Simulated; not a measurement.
ScCuO2: do energies and stresses tell the same story?

Level of theory: DFT LDA, scalar-relativistic, plane waves, PAW.

Settings: cutoff 420 eV, Γ-centred mesh 12×12×12 on the computed 4-atom cell, Gaussian smearing of 0.02 eV; no spin polarisation.

Relaxed cell: R-3m, a = 3.167 Å, b = 3.167 Å, c = 16.757 Å, α = 90.00°, β = 90.00°, γ = 120.00°, 4 atoms in the primitive cell. Whether it is the stable form of this composition wasn't checked.

Energies at zero smearing and pressures from the stress tensor, at volumes with shape and atoms relaxed:
| V (Å³/atom) | E − E(first) (meV/atom) | P (GPa) |
| --- | --- | --- |
| 10.676 | 0.00 | 24.91 |
| 11.040 | -47.69 | 17.27 |
| 11.404 | -79.23 | 10.66 |
| 11.768 | -96.81 | 4.94 |
| 12.132 | -102.27 | 0.00 |
| 12.496 | -97.33 | -4.29 |
| 12.860 | -83.35 | -7.96 |
| 13.345 | -52.84 | -12.09 |

Problem. Check P = −dE/dV between neighbouring volumes, and get the bulk modulus from the pressures alone.

Solution. With 1 eV/Å³ = 160.2 GPa:
| middle V (Å³/atom) | −ΔE/ΔV (GPa) | mean P (GPa) |
| --- | --- | --- |
| 10.858 | 20.994 | 21.091 |
| 11.222 | 13.885 | 13.964 |
| 11.586 | 7.737 | 7.801 |
| 11.950 | 2.405 | 2.473 |
| 12.314 | -2.176 | -2.145 |
| 12.678 | -6.153 | -6.126 |
| 13.102 | -10.073 | -10.025 |

The two differ by 0.10 GPa at most. The mean of two end pressures misses the average over a step by about ΔV² P″/12, up to 0.09 GPa here; with that taken off 0.03 GPa remains, from the finite cutoff, the mesh or the relaxation's tolerance. Around V = 12.132 Å³/atom, the two neighbours give B = −V ΔP/ΔV = 12.132 × 9.24 / 0.728 = 153.9 GPa, against B0 = 152.6 GPa from the Birch–Murnaghan fit of the energies.

A ferromagnetic start lost its moments in a first run, so spin was left out; other magnetic orders weren't tried.

Cost: 9 runs of about 9.9 core-minutes in all, on Arm Neoverse V1 (shared hosts).